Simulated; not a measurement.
Trial inputs on Mn₂GaNi

All trials start from this input:

```yaml
crystal:
  lattice:
    - [-1.960222885, 1.960222885, 3.50822059]
    - [1.960222885, -1.960222885, 3.50822059]
    - [1.960222885, 1.960222885, -3.50822059]
  atoms:
    - { symbol: Mn, position: [0.5, 0.5, 0.0], spin: 4.0 }
    - { symbol: Mn, position: [0.25, 0.75, 0.5], spin: 4.0 }
    - { symbol: Ga, position: [0.0, 0.0, 0.0] }
    - { symbol: Ni, position: [0.75, 0.25, 0.5], spin: 2.0 }
basis:
  ecutwfc: 420
kpoints:
  mp_grid: { grid: [6, 6, 6] }
hamiltonian:
  xc: pbe
scf:
  occupations: { method: gaussian, width: 0.1 }
  lower_state_search: "off"
output:
  forces: true
  stress: true
  eigenvalues: true
  populations: true
magnetization:
  spin_polarized: true
```

Command:

```bash
dft run input.yaml --threads 1 --pin off --max-ram 1331MiB --backend cpu --events-out ev --progress --plain --runs-dir out
```

The run converges in 16 SCF iterations on 30 irreducible k-points: pressure -4.66 GPa, no gap, cell moment 6.89 μB.

These settings were drawn at random to show what each does; none of the numbers is a converged property of the crystal. Each trial's input is given as a difference from the reference's; energies are extrapolated to zero smearing where there is one, and pressure is positive in compression. Charged cells sit in a uniform background, and their pressures hang on that convention.

Problem. Trial 1:

```diff
 crystal:
   atoms:
-    - { symbol: Mn, position: [0.5, 0.5, 0.0], spin: 4.0 }
-    - { symbol: Mn, position: [0.25, 0.75, 0.5], spin: 4.0 }
+    - { symbol: Mn, position: [0.5, 0.5, 0.0], spin: 3.59 }
+    - { symbol: Mn, position: [0.25, 0.75, 0.5], spin: 3.36 }
-    - { symbol: Ni, position: [0.75, 0.25, 0.5], spin: 2.0 }
+    - { symbol: Ni, position: [0.75, 0.25, 0.5], spin: 0.55 }
 basis:
-  ecutwfc: 420
+  ecutwfc: 66.0
 hamiltonian:
-  xc: pbe
+  xc: lda
 scf:
+  algorithm: density_mixing
+  max_iter: 90
```

How does this run end?

Solution. The run converges in 15 SCF iterations on 30 irreducible k-points: pressure -9407 GPa (unreliable at so low a cutoff), no gap, cell moment 0.00 μB. It warns that the cutoff lies under the recommended one, 420 eV for these potentials; that the starting moments were lost.

Problem. Trial 2:

```diff
 crystal:
   atoms:
-    - { symbol: Mn, position: [0.5, 0.5, 0.0], spin: 4.0 }
-    - { symbol: Mn, position: [0.25, 0.75, 0.5], spin: 4.0 }
+    - { symbol: Mn, position: [0.5, 0.5, 0.0] }
+    - { symbol: Mn, position: [0.25, 0.75, 0.5] }
-    - { symbol: Ni, position: [0.75, 0.25, 0.5], spin: 2.0 }
+    - { symbol: Ni, position: [0.75, 0.25, 0.5] }
 kpoints:
-  mp_grid: { grid: [6, 6, 6] }
+  mp_grid: { grid: [1, 1, 1] }
 hamiltonian:
-  xc: pbe
+  xc: pw92
 scf:
-  lower_state_search: "off"
 output:
-  populations: true
 magnetization:
+  initial_magnetization: 5.0
```

How does this run end?

Solution. The run converges in 40 SCF iterations on 1 irreducible k-point: pressure -31.01 GPa, cell moment 1.00 μB. It warns that an atom started with the most moment that its open shells hold, not with the one typed; that the starting moments were lost.

Problem. Trial 3:

```diff
 crystal:
   atoms:
-    - { symbol: Mn, position: [0.5, 0.5, 0.0], spin: 4.0 }
-    - { symbol: Mn, position: [0.25, 0.75, 0.5], spin: 4.0 }
+    - { symbol: Mn, position: [0.5, 0.5, 0.0], spin: 3.59 }
+    - { symbol: Mn, position: [0.25, 0.75, 0.5], spin: 3.36 }
-    - { symbol: Ni, position: [0.75, 0.25, 0.5], spin: 2.0 }
+    - { symbol: Ni, position: [0.75, 0.25, 0.5], spin: 0.55 }
 basis:
-  ecutwfc: 420
+  ecutwfc: "13 Ha"
 kpoints:
-  mp_grid: { grid: [6, 6, 6] }
+  mp_grid: { grid: [1, 1, 1] }
 scf:
-  occupations: { method: gaussian, width: 0.1 }
+  occupations: { method: fermi_dirac, width: "300 K" }
+  n_extra_bands: 12
+  convergence: { dr2_threshold: "1e-2 eV" }
```

How does this run end?

Solution. The run converges in 12 SCF iterations on 1 irreducible k-point: energy 1.20 eV per atom above the reference, pressure -14.59 GPa, gap on the sampled k-points 0.36 eV (the reference is a metal, so it comes from the sampling or the changed settings), cell moment 5.00 μB. It warns that the cutoff lies under the recommended one, 420 eV for these potentials; that the SCF threshold is loose for the forces; that not every printed level is settled; that the SCF threshold is loose for the stress.

Problem. Trial 4:

```diff
 crystal:
   atoms:
-    - { symbol: Mn, position: [0.5, 0.5, 0.0], spin: 4.0 }
-    - { symbol: Mn, position: [0.25, 0.75, 0.5], spin: 4.0 }
+    - { symbol: Mn, position: [0.5, 0.5, 0.0], spin: 3.59 }
+    - { symbol: Mn, position: [0.25, 0.75, 0.5], spin: 3.36 }
-    - { symbol: Ni, position: [0.75, 0.25, 0.5], spin: 2.0 }
+    - { symbol: Ni, position: [0.75, 0.25, 0.5], spin: 0.55 }
 basis:
-  ecutwfc: 420
+  ecutwfc: 60
+  ecutrho_ratio: 5
 kpoints:
-  mp_grid: { grid: [6, 6, 6] }
+  mp_grid: { grid: [2, 2, 2], shift: [0, 0, 0.5] }
 hamiltonian:
+  hubbard:
+    sites: [{ species: Ni, l: d, u_eff: 3.8 }]
+    projectors: ortho-atomic
 scf:
-  occupations: { method: gaussian, width: 0.1 }
+  occupations: { method: cold, width: 0.02 }
+  max_iter: 67
```

What does the program give?

Solution. The run converges in 13 SCF iterations on 3 irreducible k-points: pressure -9263 GPa (unreliable at so low a cutoff), gap on the sampled k-points 0.32 eV (the reference is a metal, so it comes from the sampling or the changed settings), cell moment 0.00 μB. It warns that the cutoff lies under the recommended one, 420 eV for these potentials; that the count of filled bands differs between k-points; that the starting moments were lost; that the state wasn't tested for a lower one; that the mesh lowers the symmetry. Under a U the state reached may not be the lowest.

Problem. Trial 5 (atom left out):

```diff
 crystal:
   atoms:
-    - { symbol: Mn, position: [0.5, 0.5, 0.0], spin: 4.0 }
-    - { symbol: Mn, position: [0.25, 0.75, 0.5], spin: 4.0 }
+    - { symbol: Mn, position: [0.25, 0.75, 0.5], spin: 3.36 }
-    - { symbol: Ni, position: [0.75, 0.25, 0.5], spin: 2.0 }
+    - { symbol: Ni, position: [0.75, 0.25, 0.5], spin: 0.55 }
+total_charge: 0.25
 basis:
-  ecutwfc: 420
+  ecutwfc: 60
 scf:
+  max_iter: 77
```

What happens?

Solution. The run converges in 15 SCF iterations on 30 irreducible k-points: pressure -7210 GPa (with the neutralising background of the charged cell) (unreliable at so low a cutoff), no gap, cell moment 0.00 μB. It warns that the cutoff lies under the recommended one, 420 eV for these potentials; that the starting moments were lost.

Wall time of the runs: PBE+U single point (4 atoms), 2.5 s; PBE single point (3 runs, 3 to 4 atoms), 3.2 to 40 s each; LDA single point (2 runs, 4 atoms), 9.8 to 26 s each. They ran on one thread (processor not recorded). The times give a sense of scale, and aren't a controlled comparison. The program was a development build.
